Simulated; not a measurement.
Input for the program (plane-wave DFT, PAW):

```yaml
crystal:
  lattice:
    - [6.844552, 0.000339, -0.126568]
    - [0.000339, 7.712633, 0.151884]
    - [-0.126568, 0.151884, 7.144447]
  atoms:
    - { symbol: Bi, position: [0.5636235823, 0.6088314872, 0.9121166325] }
    - { symbol: Bi, position: [0.1788417483, 0.2494955354, 0.280894811] }
    - { symbol: Bi, position: [0.9156052807, 0.5546065197, 0.4251754339] }
    - { symbol: Bi, position: [0.9772833158, 0.8577184741, 0.8791534809] }
    - { symbol: Bi, position: [0.6425487499, 0.1331775431, 0.1418030967] }
    - { symbol: Bi, position: [0.3135986571, 0.1976666344, 0.6781369454] }
    - { symbol: Bi, position: [0.3532578118, 0.7828130653, 0.34457596] }
    - { symbol: Bi, position: [0.0391785744, 0.3924589124, 0.9042898341] }
    - { symbol: O, position: [0.3548006869, 0.8447918362, 0.063217942] }
    - { symbol: O, position: [0.821346926, 0.1193226934, 0.8823212037] }
    - { symbol: O, position: [0.8279611079, 0.3219504703, 0.2398367142] }
    - { symbol: O, position: [0.2334161836, 0.0752753, 0.0043051573] }
    - { symbol: O, position: [0.876061659, 0.8243599438, 0.2173130963] }
    - { symbol: O, position: [0.2013925537, 0.5719195667, 0.2604486869] }
    - { symbol: O, position: [0.4782375572, 0.4187928175, 0.09508083] }
    - { symbol: O, position: [0.0822933511, 0.9941364294, 0.6027061941] }
    - { symbol: O, position: [0.2303925694, 0.5514176913, 0.5581472835] }
    - { symbol: O, position: [0.7871310364, 0.4657352605, 0.8445062755] }
    - { symbol: O, position: [0.5965126444, 0.6295129963, 0.3811562768] }
    - { symbol: O, position: [0.7841529929, 0.7534192704, 0.6059573854] }
basis:
  ecutwfc: 420
kpoints:
  mp_grid: { grid: [4, 3, 3] }
hamiltonian:
  xc: pbe
scf:
  occupations: { method: fermi_dirac, width: 0.3102 }
output:
  forces: true
  stress: true
  eigenvalues: true
  populations: true
  write_density: true
  write_potential: true
  elf: true
  volumetric_format: npy
```

Launched with
```bash
dft run input.yaml --threads 2 --pin off --max-ram 5120MiB --backend cpu --events-out ev --progress --plain --runs-dir out
```

Method: DFT PBE, scalar-relativistic, plane waves, PAW.

Abridged output (final results; tables in files aren't shown):

```
SCF 1 converged in 9 iterations: F = -105959.370091 eV  dr2 = 1.37e-8
SCF converged after 9 iterations
Free energy (F): -105959.370091 eV
Harris-Foulkes:  -105959.370091 eV  (|F-HF|=6.69e-9)
Internal energy: -105956.856084 eV  (E = F + TS)
E sigma→0 (E₀):  -105958.113087 eV
Entropy (-TS):   -2.514008 eV (-125.700 meV/atom)
Fermi energy:    8.315317 eV
--- Per-component energies (eV) ---
  E_band       = -1030.622009
  E_kinetic    = 4489.082049
  E_local      = -18004.395982  (includes V_loc(G=0)·N_el)
  E_nonlocal   = 5089.872609
  E_hartree    = 6193.480962
  E_xc         = -2088.003206
  E_vxc        = -2272.215007  (∫ρ·V_xc dr)
  E_paw        = -87201.502703  (= ΣΔE_a)
  E_vpaw       = -2719.953696  (= ΣTr[D̂ρ^β])
  E_aug_tail   = 0.025050  (compensation charges beyond the density's cutoff)
  E_ewald      = -14435.414862
  E_smearing   = -2.514008  (= −TS)
--- Forces (eV/Å), atoms counted from 1 ---
  atom   1  Bi    -2.80407891     2.60799650     0.01203768
  atom   2  Bi     0.22796754     0.19954220    -1.49492096
  atom   3  Bi    -1.70127038     2.95535838     0.21385252
  atom   4  Bi     0.27468171     1.75710151    -0.64622441
  atom   5  Bi     0.22331317    -0.43144057    -1.15122112
  atom   6  Bi    -0.43553869    -1.45362986     0.63230525
  atom   7  Bi     0.23705310     0.90731105     2.59894807
  atom   8  Bi     5.20603866    -2.00378653     1.18571389
  atom   9  O      1.02976819    -1.05967309    -1.90882911
  atom  10  O     -0.35701317    -0.51259281     1.07124752
  atom  11  O      1.69817499    -0.50310359     0.41804992
  atom  12  O     -0.30161051     1.45796833     0.03331937
  atom  13  O      0.08280325    -0.04507569    -1.20468911
  atom  14  O     -1.98882313    -1.91913207    -2.17106490
  atom  15  O     -0.39562099    -2.42691785    -0.10495602
  atom  16  O      1.51731320     1.10783602     0.71465527
  atom  17  O      0.17848218    -0.62071589     2.75865908
  atom  18  O     -3.30396108     0.24776280    -2.15481299
  atom  19  O      0.08207433    -0.77773586    -0.42891355
  atom  20  O      0.53029564     0.51299789     1.62683695
--- Stress (GPa, compression-positive) ---
        8.378190      -3.487651       0.587091
       -3.487651       0.873460       1.018723
        0.587090       1.018723       3.065115
  P = ⅓ Tr σ = 4.1056 GPa (41.056 kbar)
--- Band table (eV; the first three rows and the last of 19) ---
  k-point 0: bands = ["-15.9153", "-15.4532", "-15.3967", "-15.3902", "-15.3493", "-15.3297", "-15.1184", "-15.0432", "-15.0390", "-14.9940", "-14.9667", "-14.9647", "-14.9381", "-14.9215", "-14.9145", "-14.8877", "-14.8556", "-14.8512", "-14.8202", "-14.8083", "-14.7963", "-14.7520", "-14.7446", "-14.7235", "-14.6618", "-14.6333", "-14.6092", "-14.5632", "-14.5186", "-14.5090", "-14.4413", "-14.2998", "-14.2769", "-14.2335", "-14.2271", "-14.1819", "-14.1575", "-13.9849", "-13.9318", "-13.8923", "-10.9764", "-10.5044", "-9.8696", "-9.7841", "-9.1959", "-8.9410", "-8.8797", "-8.6201", "-8.3123", "-7.9780", "-7.7716", "-7.6107", "-3.7751", "-2.7521", "-2.5966", "-2.0623", "-1.9422", "-1.3810" ...
  k-point 1: bands = ["-15.9155", "-15.4474", "-15.3964", "-15.3899", "-15.3510", "-15.3285", "-15.1189", "-15.0576", "-15.0432", "-14.9955", "-14.9650", "-14.9568", "-14.9376", "-14.9192", "-14.9158", "-14.8872", "-14.8574", "-14.8525", "-14.8210", "-14.8078", "-14.7962", "-14.7538", "-14.7448", "-14.7148", "-14.6618", "-14.6332", "-14.6092", "-14.5629", "-14.5193", "-14.5089", "-14.4412", "-14.2996", "-14.2763", "-14.2334", "-14.2265", "-14.1821", "-14.1575", "-13.9849", "-13.9318", "-13.8924", "-10.9312", "-10.5545", "-9.8677", "-9.8068", "-9.1787", "-8.9448", "-8.8538", "-8.5597", "-8.4000", "-7.9842", "-7.7336", "-7.6461", "-3.6241", "-3.1583", "-2.6874", "-1.9012", "-1.7314", "-1.4172" ...
  k-point 2: bands = ["-15.9152", "-15.4531", "-15.3968", "-15.3901", "-15.3493", "-15.3296", "-15.1181", "-15.0418", "-15.0391", "-14.9955", "-14.9658", "-14.9650", "-14.9381", "-14.9217", "-14.9144", "-14.8873", "-14.8557", "-14.8513", "-14.8200", "-14.8089", "-14.7945", "-14.7527", "-14.7447", "-14.7218", "-14.6623", "-14.6338", "-14.6110", "-14.5633", "-14.5189", "-14.5091", "-14.4411", "-14.2998", "-14.2774", "-14.2335", "-14.2265", "-14.1817", "-14.1576", "-13.9849", "-13.9318", "-13.8924", "-10.9475", "-10.5034", "-10.0158", "-9.6770", "-9.1712", "-9.0316", "-8.8477", "-8.5663", "-8.3311", "-7.9728", "-7.7647", "-7.6139", "-3.8294", "-2.7632", "-2.5484", "-2.0780", "-1.7961", "-1.4968 ...
  k-point 18: bands = ["-15.9186", "-15.4484", "-15.4012", "-15.3902", "-15.3530", "-15.3274", "-15.1099", "-15.0578", "-15.0356", "-14.9945", "-14.9671", "-14.9568", "-14.9370", "-14.9214", "-14.9143", "-14.8888", "-14.8577", "-14.8510", "-14.8223", "-14.8082", "-14.7950", "-14.7541", "-14.7457", "-14.7119", "-14.6619", "-14.6325", "-14.6110", "-14.5634", "-14.5192", "-14.5090", "-14.4635", "-14.3155", "-14.2751", "-14.2334", "-14.1993", "-14.1695", "-14.1533", "-13.9836", "-13.9322", "-13.8935", "-10.8673", "-10.5178", "-10.0199", "-9.7643", "-9.2074", "-9.0419", "-8.9342", "-8.5289", "-8.3288", "-8.0008", "-7.6878", "-7.6140", "-3.6581", "-3.2741", "-2.3502", "-1.8805", "-1.5342", "-1.172 ...
--- Löwdin populations: 20 sites ---
  site symbol q [e]
     0     Bi     13.6801
     1     Bi     14.0288
     2     Bi     13.5741
     3     Bi     13.7205
     4     Bi     13.7246
     5     Bi     14.2688
     6     Bi     13.6126
     7     Bi     13.9381
     8      O      6.6828
     9      O      6.7407
    10      O      6.7798
    11      O      6.6170
    12      O      6.7296
    13      O      6.6767
    14      O      6.7453
    15      O      6.7207
    16      O      6.7194
    17      O      6.7733
    18      O      6.6482
    19      O      6.6558
  spilling = 0.005016 (of n_electrons = 192.000000)
```

The run converged.

Time: 35 s on 2 threads of Intel(R) Xeon(R) 6975P-C (Granite Rapids) (shared host), peak memory 1.2 GiB.

Spin–orbit coupling is left out, which can shift energies with elements as heavy as these.